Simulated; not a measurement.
Method: DFT PBE, scalar-relativistic, plane waves, PAW. All cells share a 420 eV cutoff and Γ-centred k meshes spaced at most about 0.3 Å⁻¹ (about 0.25 or finer for metals, 2π included). No spin polarisation.

These are static total energies at zero pressure.

**Question.** Order these relaxed structures of LaPt2 by energy, lowest first, with the energy over the lowest of them.
A.

Space group P4/nmm:1 (No. 129). a = 4.221 Å, b = 4.221 Å, c = 7.405 Å, α = 90.00°, β = 90.00°, γ = 90.00°
```
atom  site  symmetry       x       y       z
  La    2c       4mm  0.0000  0.5000  0.3209
  Pt    2a      -4m2  0.0000  0.0000  0.0000
  Pt    2c       4mm  0.0000  0.5000  0.7395
```

B.

Space group Fd-3m:1 (No. 227). a = 7.862 Å, b = 7.862 Å, c = 7.862 Å, α = 90.00°, β = 90.00°, γ = 90.00°
```
atom  site  symmetry       x       y       z
  La    8b      -43m  0.0000  0.0000  0.5000
  Pt   16c      .-3m  0.1250  0.1250  0.1250
```

C.

Space group P6/mmm (No. 191). a = 4.511 Å, b = 4.511 Å, c = 3.961 Å, α = 90.00°, β = 90.00°, γ = 120.00°
```tsv
atom	site	symmetry	x	y	z
La	1a	6/mmm	0.0000	0.0000	0.0000
Pt	2d	-6m2	0.3333	0.6667	0.5000
```

**Answer.** B (0 meV/atom), C (89 meV/atom), A (163 meV/atom). Forms: B cubic Laves (C15) type, Fd-3m; C AlB2 type, P6/mmm; A Cu2Sb type, P4/nmm. Counting all near atoms (those within 1.25 times the shortest distance at each site; a plus sign parts nearer from farther groups; a slash parts the counts of unlike sites): B has La 16, Pt 6+6; C has La 12+2, Pt 3; A has La 9, Pt 9/12. Origin: A and C, invented; B, reached from a cell as deposited in COD, among other starts.

Spin–orbit coupling, which can matter for Pt, is left out. Cells relaxed within their symmetry can be saddle points. Some candidate types were left out of the draw beforehand, so a known form may be missing.
